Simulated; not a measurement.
## YAl₂Si₂, space group P-3m1: an equation of state with a fit, step by step

Program: an electronic-structure code, Python API.

Run as a notebook:

```python
import dft as az
import numpy as np
```

```python
vectors0 = np.array([
    [4.195, 0.0, 0.0],
    [-2.0975, 3.63297657, 0.0],
    [0.0, 0.0, 6.581],
])
sites = [
    ("Y", (0.0, 0.0, 0.0)),
    ("Al", (1 / 3, 2 / 3, 0.6444)),
    ("Al", (2 / 3, 1 / 3, 0.3556)),
    ("Si", (1 / 3, 2 / 3, 0.2599)),
    ("Si", (2 / 3, 1 / 3, 0.7401)),
]


def build(cell):
    crystal = az.Crystal(lattice=az.Lattice.of(cell))
    for symbol, position in sites:
        crystal = crystal.atom(symbol, position)
    return crystal

volumes, energies = [], []
for scale in np.linspace(0.92, 1.08, 7):
    cell = vectors0 * scale ** (1 / 3)
    job = (
        build(cell).calculation()
        .functional(az.Functional.PBESOL)
        .occupations(az.OccupationsMethod.COLD, width=0.1)
        .basis(500)
        .kpoints(6, 6, 4)
    )
    data = job.run(threads=1).report
    volumes.append(abs(np.linalg.det(cell)) / len(sites))
    energies.append(data["free_energy_ev"] / len(sites))
    print(f"V = {volumes[-1]:8.4f} A^3/atom  F = {energies[-1]:.5f} eV/atom")
```

    V =  18.4546 A^3/atom  F = -1217.80865 eV/atom
    V =  18.9895 A^3/atom  F = -1217.82527 eV/atom
    V =  19.5244 A^3/atom  F = -1217.83241 eV/atom
    V =  20.0593 A^3/atom  F = -1217.83124 eV/atom
    V =  20.5942 A^3/atom  F = -1217.82289 eV/atom
    V =  21.1292 A^3/atom  F = -1217.80827 eV/atom
    V =  21.6641 A^3/atom  F = -1217.78822 eV/atom

```python
x = np.array(volumes) ** (-2 / 3)
poly = np.polynomial.Polynomial.fit(x, energies, 3).convert()
roots = poly.deriv().roots()
x0 = min((r.real for r in roots if abs(r.imag) < 1e-9 and poly.deriv(2)(r.real) > 0), key=lambda r: abs(r - x.mean()))
v0 = x0 ** -1.5
b0 = 4 / 9 * poly.deriv(2)(x0) * v0 ** (-7 / 3) * 160.21766
b1 = 4 + 2 / 3 * x0 * poly.deriv(3)(x0) / poly.deriv(2)(x0)
print(f"V0 = {v0:.4f} A^3/atom, B0 = {b0:.1f} GPa, dB/dP = {b1:.2f}")
```

    V0 = 19.7092 A^3/atom, B0 = 86.8 GPa, dB/dP = 4.15

A third-order Birch-Murnaghan fit through the 7 points has its minimum at 19.71 Å³ an atom, 1.7 % below the typed cell, with a bulk modulus of 87 GPa and dB/dP = 4.1. From that minimum the energy rises by 24.2 meV an atom on the compressed side and 44.7 meV on the expanded side.

Absolute energies stand on the zero of these potentials, so only differences at equal settings mean something. Shape and fractional positions are held along the curve, so the bulk modulus is an upper value where they are free to relax. For a metal this k-point mesh is coarse: on a finer one energies can move by several to tens of meV an atom and pressures by half a GPa or more, differences at one mesh by less. The starting cell is as deposited in a crystallographic database; the results hold for this polymorph, which needn't be the stable one. The whole script took 23 s on 1 thread of Arm Neoverse V1, with other jobs on the host, peak memory 0.44 GiB.
